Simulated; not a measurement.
## Co: the effect of functional

The system is Co.

```
CELL_PARAMETERS angstrom
2.47056 0.00000 0.00000
-1.23528 2.13957 0.00000
0.00000 0.00000 8.08823
ATOMIC_POSITIONS crystal
Co 0.66667 0.33333 0.75000
Co 0.00000 0.00000 0.50000
Co 0.33333 0.66667 0.25000
Co 0.00000 0.00000 0.00000
```

Alike in all runs:

- Program: an electronic-structure code
- Task: band structure
- Potentials or basis: all-electron LAPW, scalar-relativistic
- Cutoff: 290 eV (chosen from the basis error)
- Basis error allowed: 0.002 eV/atom
- k mesh: 12 × 12 × 4
- Occupations: fermi-dirac, width 0.05 eV
- Spin: collinear spin, ferromagnetic start
- Starting moments: [2.0, 2.0, 2.0, 2.0] μB

**Question.** One run gave: pressure -14.7 GPa; moment 6.36 μB. Which functional did it use?
A. PBEsol
B. LDA
C. r2SCAN

**Answer.** B.

```csv
functional,pressure (GPa),moment (μB)
PBEsol,-5.8,6.59
LDA,-14.7,6.36
r2SCAN,-0.1,7.08
```

Runs at the PBE level aren't shown here.

Wall time of the runs with 4 atoms in the input: PBEsol band structure, 29 s; LDA band structure, 30 s; r2SCAN band structure, 50 s. They ran on 4 threads of Arm Neoverse V2. Each time covers all that its run computed. The hosts were shared, so the times are rough. The program was a development build.
